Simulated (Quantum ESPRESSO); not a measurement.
## BN (P6_3/mmc): a volume series of phonon spectra

Which modes of BN drive its thermal expansion?

Measurements to reproduce:
- volume expansion coefficient 39.6 1e-6/K near room temperature (given in “Anisotropic thermo-mechanical response of layered hexagonal boron nitride and black phosphorus: application as a simultaneous pressure and temperature sensor”, 2023, arxiv:2307.07533)

Main program and level: Quantum ESPRESSO 7.5; DFT PBEsol, scalar-relativistic, plane waves, GBRV ultrasoft pseudopotentials.

The experiments to compare with:

“Anisotropic thermo-mechanical response of layered hexagonal boron nitride and black phosphorus: application as a simultaneous pressure and temperature sensor” (2023, arxiv:2307.07533) reports for BN, hexagonal layered, AA' stacking, by synchrotron powder XRD, Le Bail (commercial high-purity powder, 300 K): lattice constant a (a at 300 K) 2.5069 ± 0.0002 Å [300 K value from polynomial fit to temperature-dependent data]; lattice constant c (c at 300 K) 6.6706 ± 0.0007 Å [300 K value from linear fit to temperature-dependent data].

The database entry behind the starting cell differs from later determinations by our own check (about 0.3 % short, minor phase), so it need not match the best structure at ambient conditions.

### 1. The starting structure

It takes space group P6_3/mmc (No. 194, hexagonal). The conventional cell has a = 2.498 Å, b = 2.498 Å, c = 6.636 Å, α = 90.00°, β = 90.00°, γ = 120.00°. Nearest to B lie 3 N at 1.44 Å. Nearest to N lie 3 B at 1.44 Å. Farther neighbours and most contacts between anions are not listed.

### 2. Probe on a coarse mesh

A cheap single point shows whether the cell is a metal or an insulator and how far it is from rest; that sets the k-mesh and the occupations of what follows.

probe.in

```
&control
   calculation = 'scf'
   prefix = 'x'
   outdir = './tmp'
   pseudo_dir = './pseudo'
   tprnfor = .true.
   tstress = .true.
   verbosity = 'high'
/
&system
   ibrav = 0
   nat = 4
   ntyp = 2
   ecutwfc = 45.0
   ecutrho = 270.0
   occupations = 'smearing'
   smearing = 'gaussian'
   degauss = 0.01
/
&electrons
   conv_thr = 1.0d-07
   mixing_beta = 0.7
   electron_maxstep = 100
/
ATOMIC_SPECIES
 B      10.8100  B.upf
 N      14.0070  N.upf
CELL_PARAMETERS angstrom
     2.498240000    0.000000000    0.000000000
    -1.249120000    2.163539305    0.000000000
     0.000000000    0.000000000    6.635700000
ATOMIC_POSITIONS crystal
 B      0.333333333   0.666666667   0.250000000
 B      0.666666667   0.333333333   0.750000000
 N      0.333333333   0.666666667   0.750000000
 N      0.666666667   0.333333333   0.250000000
K_POINTS automatic
 9 9 4 0 0 0
```

Command:

```console
$ OMP_NUM_THREADS=1 mpirun -n 8 pw.x -nk 8 -in probe.in > probe.out
```

The log of the run:

```text
Program PWSCF v.7.5

     This program is part of the open-source Quantum ESPRESSO suite
     for quantum simulation of materials; please cite
         "P. Giannozzi et al., J. Phys.:Condens. Matter 21 395502 (2009);
         "P. Giannozzi et al., J. Phys.:Condens. Matter 29 465901 (2017);
         "P. Giannozzi et al., J. Chem. Phys. 152 154105 (2020);
     in publications or presentations arising from this work. More details at

     Message from routine setup:
     using ibrav=0 with symmetry is DISCOURAGED, use correct ibrav instead

     G-vector sticks info
     --------------------
     sticks:   dense  smooth     PW     G-vecs:    dense   smooth      PW
     Sum         421     283     85                18101     9887    1795

     Using Slab Decomposition

     bravais-lattice index     =            0
     lattice parameter (alat)  =       4.7210  a.u.
     unit-cell volume          =     242.0373 (a.u.)^3
     number of atoms/cell      =            4
     number of atomic types    =            2
     number of electrons       =        16.00
     number of Kohn-Sham states=           12
     kinetic-energy cutoff     =      45.0000  Ry
     charge density cutoff     =     270.0000  Ry
     scf convergence threshold =      1.0E-07
     mixing beta               =       0.7000
     number of iterations used =            8  plain     mixing
     Exchange-correlation= SLA  PW   PSX  PSC
                           (   1   4  10   8   0   0   0)

     celldm(1)=   4.720989  celldm(2)=   0.000000  celldm(3)=   0.000000
     celldm(4)=   0.000000  celldm(5)=   0.000000  celldm(6)=   0.000000

     crystal axes: (cart. coord. in units of alat)
               a(1) = (   1.000000   0.000000   0.000000 )
               a(2) = (  -0.500000   0.866025   0.000000 )
               a(3) = (   0.000000   0.000000   2.656150 )

     reciprocal axes: (cart. coord. in units 2 pi/alat)
               b(1) = (  1.000000  0.577350 -0.000000 )
               b(2) = (  0.000000  1.154701  0.000000 )
               b(3) = (  0.000000 -0.000000  0.376485 )

     PseudoPot. # 1 for B  read from file:
     ./pseudo/B.upf
     Pseudo is Ultrasoft + core correction, Zval =  3.0
     Using radial grid of  781 points,  4 beta functions with:
                l(1) =   0
                l(2) =   0
                l(3) =   1
                l(4) =   1
     Q(r) pseudized with  8 coefficients,  rinner =    1.100   1.100   1.100

     PseudoPot. # 2 for N  read from file:
     ./pseudo/N.upf
     Pseudo is Ultrasoft + core correction, Zval =  5.0
     Using radial grid of  729 points,  4 beta functions with:
                l(1) =   0
                l(2) =   0
                l(3) =   1
                l(4) =   1
     Q(r) pseudized with  8 coefficients,  rinner =    0.900   0.900   0.900

     atomic species   valence    mass     pseudopotential
     B                 3.00    10.81000     B ( 1.00)
     N                 5.00    14.00700     N ( 1.00)

     24 Sym. Ops., with inversion, found (12 have fractional translation)

                                    s                        frac. trans.

      isym =  1     identity

 cryst.   s( 1) = (     1          0          0      )
                  (     0          1          0      )
                  (     0          0          1      )

 cart.    s( 1) = (  1.0000000  0.0000000  0.0000000 )
                  (  0.0000000  1.0000000  0.0000000 )
                  (  0.0000000  0.0000000  1.0000000 )

      isym =  2     180 deg rotation - cart. axis [0,0,1]

 cryst.   s( 2) = (    -1          0          0      )    f =(  0.0000000 )
                  (     0         -1          0      )       (  0.0000000 )
                  (     0          0          1      )       ( -0.5000000 )

 cart.    s( 2) = ( -1.0000000  0.0000000  0.0000000 )    f =(  0.0000000 )
                  (  0.0000000 -1.0000000  0.0000000 )       (  0.0000000 )
                  (  0.0000000  0.0000000  1.0000000 )       ( -1.3280750 )

      isym =  3     180 deg rotation - cart. axis [0,1,0]

 cryst.   s( 3) = (    -1          0          0      )    f =(  0.0000000 )
                  (     1          1          0      )       (  0.0000000 )
                  (     0          0         -1      )       (  0.5000000 )

 cart.    s( 3) = ( -1.0000000  0.0000000  0.0000000 )    f =(  0.0000000 )
                  (  0.0000000  1.0000000  0.0000000 )       (  0.0000000 )
                  (  0.0000000  0.0000000 -1.0000000 )       (  1.3280750 )

      isym =  4     180 deg rotation - cart. axis [1,0,0]

 cryst.   s( 4) = (     1          0          0      )
                  (    -1         -1          0      )
                  (     0          0         -1      )

 cart.    s( 4) = (  1.0000000  0.0000000  0.0000000 )
                  (  0.0000000 -1.0000000  0.0000000 )
                  (  0.0000000  0.0000000 -1.0000000 )

      isym =  5      60 deg rotation - cryst. axis [0,0,1]

 cryst.   s( 5) = (     1          1          0      )    f =(  0.0000000 )
                  (    -1          0          0      )       (  0.0000000 )
                  (     0          0          1      )       ( -0.5000000 )

 cart.    s( 5) = (  0.5000000 -0.8660254  0.0000000 )    f =(  0.0000000 )
                  (  0.8660254  0.5000000  0.0000000 )       (  0.0000000 )
                  (  0.0000000  0.0000000  1.0000000 )       ( -1.3280750 )

      isym =  6      60 deg rotation - cryst. axis [0,0,-1]

 cryst.   s( 6) = (     0         -1          0      )    f =(  0.0000000 )
                  (     1          1          0      )       ( -0.0000000 )
                  (     0          0          1      )       ( -0.5000000 )

 cart.    s( 6) = (  0.5000000  0.8660254  0.0000000 )    f =(  0.0000000 )
                  ( -0.8660254  0.5000000  0.0000000 )       ( -0.0000000 )
                  (  0.0000000  0.0000000  1.0000000 )       ( -1.3280750 )

      isym =  7     120 deg rotation - cryst. axis [0,0,1]

 cryst.   s( 7) = (     0          1          0      )
                  (    -1         -1          0      )
                  (     0          0          1      )

 cart.    s( 7) = ( -0.5000000 -0.8660254  0.0000000 )
                  (  0.8660254 -0.5000000  0.0000000 )
                  (  0.0000000  0.0000000  1.0000000 )

      isym =  8     120 deg rotation - cryst. axis [0,0,-1]

 cryst.   s( 8) = (    -1         -1          0      )
                  (     1          0          0      )
                  (     0          0          1      )

 cart.    s( 8) = ( -0.5000000  0.8660254  0.0000000 )
[...]
k = 0.1111 0.4491 0.0000 (  1237 PWs)   bands (ev):

[...]
k = 0.1111 0.4491 0.0941 (  1240 PWs)   bands (ev):

[...]
k = 0.1111 0.4491-0.1882 (  1232 PWs)   bands (ev):

[...]
k = 0.1111 0.5774 0.0000 (  1245 PWs)   bands (ev):

[...]
k = 0.1111 0.5774 0.0941 (  1238 PWs)   bands (ev):

[...]
k = 0.1111 0.5774-0.1882 (  1242 PWs)   bands (ev):

[...]
k = 0.2222 0.3849 0.0000 (  1241 PWs)   bands (ev):

[...]
k = 0.2222 0.3849 0.0941 (  1241 PWs)   bands (ev):

[...]
occupation numbers
[...]
k = 0.2222 0.3849-0.1882 (  1238 PWs)   bands (ev):

[...]
occupation numbers
[...]
k = 0.2222 0.5132 0.0000 (  1243 PWs)   bands (ev):

[...]
occupation numbers
[...]
k = 0.2222 0.5132 0.0941 (  1242 PWs)   bands (ev):

[...]
occupation numbers
[...]
k = 0.2222 0.5132-0.1882 (  1244 PWs)   bands (ev):

    -9.5486  -9.5486  -3.4820  -3.4820  -1.4050  -1.4050   4.1376   4.1376
     9.6949   9.6949  16.8914  16.8914

     occupation numbers
     1.0000   1.0000   1.0000   1.0000   1.0000   1.0000   1.0000   1.0000
     0.0000   0.0000   0.0000   0.0000

          k = 0.3333 0.5774 0.0000 (  1251 PWs)   bands (ev):

    -9.2048  -9.2048  -3.3645  -3.1988  -2.4249  -2.4249   4.6147   4.6147
     9.5390   9.5390  15.2299  17.8652

     occupation numbers
     1.0000   1.0000   1.0000   1.0000   1.0000   1.0000   1.0000   1.0000
     0.0000   0.0000   0.0000   0.0000

          k = 0.3333 0.5774 0.0941 (  1248 PWs)   bands (ev):

    -9.2046  -9.2046  -3.3408  -3.2236  -2.4286  -2.4286   4.6565   4.6565
     9.4249   9.4249  15.5543  18.1969

     occupation numbers
     1.0000   1.0000   1.0000   1.0000   1.0000   1.0000   1.0000   1.0000
     0.0000   0.0000   0.0000   0.0000

          k = 0.3333 0.5774-0.1882 (  1260 PWs)   bands (ev):

    -9.2044  -9.2044  -3.2828  -3.2828  -2.4323  -2.4323   4.6994   4.6994
     9.3124   9.3124  16.4694  16.4694

     occupation numbers
     1.0000   1.0000   1.0000   1.0000   1.0000   1.0000   1.0000   1.0000
     0.0000   0.0000   0.0000   0.0000

     the Fermi energy is     6.8029 ev

!    total energy              =     -53.28728604 Ry
     estimated scf accuracy    <       0.00000001 Ry
     smearing contrib. (-TS)   =      -0.00000000 Ry
     internal energy E=F+TS    =     -53.28728604 Ry

     The total energy is F=E-TS. E is the sum of the following terms:
     one-electron contribution =     -16.09143994 Ry
     hartree contribution      =      16.33099020 Ry
     xc contribution           =     -16.78257014 Ry
     ewald contribution        =     -36.74426616 Ry

     convergence has been achieved in   7 iterations

     Forces acting on atoms (cartesian axes, Ry/au):

     atom    1 type  1   force =     0.00000000    0.00000000    0.00000000
     atom    2 type  1   force =     0.00000000    0.00000000   -0.00000000
     atom    3 type  2   force =     0.00000000   -0.00000000    0.00000000
     atom    4 type  2   force =     0.00000000    0.00000000   -0.00000000
     The non-local contrib.  to forces
     atom    1 type  1   force =     0.00000000    0.00000000    0.00000000
     atom    2 type  1   force =     0.00000000   -0.00000000    0.00000000
     atom    3 type  2   force =    -0.00000000   -0.00000000    0.00000000
     atom    4 type  2   force =     0.00000000    0.00000000    0.00000000
     The ionic contribution  to forces
     atom    1 type  1   force =     0.00000002   -0.00000001   -0.00000000
     atom    2 type  1   force =    -0.00000002    0.00000001    0.00000000
     atom    3 type  2   force =     0.00000002   -0.00000001    0.00000000
     atom    4 type  2   force =    -0.00000002    0.00000001    0.00000000
     The local contribution  to forces
     atom    1 type  1   force =    -0.00000000    0.00000000    0.00000000
     atom    2 type  1   force =     0.00000001   -0.00000000    0.00000000
     atom    3 type  2   force =     0.00000002   -0.00000001   -0.00000001
     atom    4 type  2   force =    -0.00000006    0.00000003   -0.00000001
     The core correction contribution to forces
[...]
The Hubbard contrib.    to forces
     atom    1 type  1   force =     0.00000000    0.00000000    0.00000000
     atom    2 type  1   force =     0.00000000    0.00000000    0.00000000
     atom    3 type  2   force =     0.00000000    0.00000000    0.00000000
     atom    4 type  2   force =     0.00000000    0.00000000    0.00000000
     The SCF correction term to forces
     atom    1 type  1   force =    -0.00000000    0.00000000    0.00000000
     atom    2 type  1   force =    -0.00000000    0.00000000    0.00000000
     atom    3 type  2   force =    -0.00000000    0.00000000    0.00000000
     atom    4 type  2   force =     0.00000000   -0.00000000    0.00000000

     Total force =     0.000000     Total SCF correction =     0.000000

     Computing stress (Cartesian axis) and pressure

          total   stress  (Ry/bohr**3)                   (kbar)     P=       25.50
   0.00022778  -0.00000000   0.00000000           33.51       -0.00        0.00
  -0.00000000   0.00022778   0.00000000           -0.00       33.51        0.00
  -0.00000000  -0.00000000   0.00006445           -0.00       -0.00        9.48

     kinetic stress (kbar)  11686.62     -0.00      0.00
                               -0.00  11686.62     -0.00
                                0.00      0.00  12945.19

     local   stress (kbar) -20709.65     -0.00      0.00
                               -0.00 -20709.65      0.00
                                0.00      0.00  18890.47

     nonloc. stress (kbar)   2555.69      0.00      0.00
                                0.00   2555.69      0.00
                                0.00      0.00   2494.53

     hartree stress (kbar)   7418.94     -0.00      0.00
                               -0.00   7418.94      0.00
                                0.00      0.00  -4912.26

     exc-cor stress (kbar)  -1629.35      0.00      0.00
                                0.00  -1629.35      0.00
                                0.00      0.00  -1673.93

     corecor stress (kbar)  -1341.46     -0.00      0.00
                               -0.00  -1341.46     -0.00
                                0.00     -0.00  -1296.69

     ewald   stress (kbar)   2052.72      0.00      0.00
                                0.00   2052.72     -0.00
                                0.00     -0.00 -26437.82

     hubbard stress (kbar)      0.00      0.00      0.00
                                0.00      0.00      0.00
                                0.00      0.00      0.00

     DFT-D   stress (kbar)      0.00      0.00      0.00
[...]
XDM     stress (kbar)      0.00      0.00      0.00
[...]
dft-nl  stress (kbar)      0.00      0.00      0.00
                                0.00      0.00      0.00
                                0.00      0.00      0.00

     TS-vdW  stress (kbar)      0.00      0.00      0.00
                                0.00      0.00      0.00
                                0.00      0.00      0.00

     MDB     stress (kbar)      0.00      0.00      0.00
                                0.00      0.00      0.00
                                0.00      0.00      0.00

     3D-RISM stress (kbar)      0.00      0.00      0.00
                                0.00      0.00      0.00
                                0.00      0.00      0.00

     Writing all to output data dir ./tmp/x.save/ :
     XML data file, charge density, pseudopotentials, collected wavefunctions

   JOB DONE.
```

Run time: 2.2 s. Hardware: 8 MPI ranks of Arm Neoverse V2, shared host.

Numbers from this step:

| Item | Value |
| --- | --- |
| volume per atom | 8.967 Å³ |
| pressure | 2.550 GPa |
| gap on the k-mesh | 4.321 eV |

The start is under 2.6 GPa at this level and looks like an insulator or semiconductor on this mesh.

(Part 1 of 9 ends here.)

[Logs are printed without paths, hosts, clocks, repeated set-up lines and the standing remarks that a program may print on its own settings, such as how far it seeks lower states.]

[Hosts, paths, dates, database ids (printed as entryN), source tags and the programs' standing remarks are cut or masked in the printed files.]

[A step with changed settings may run another functional than the one named; its input shows which.]

[Of the runs on displaced cells, only some may be shown.]
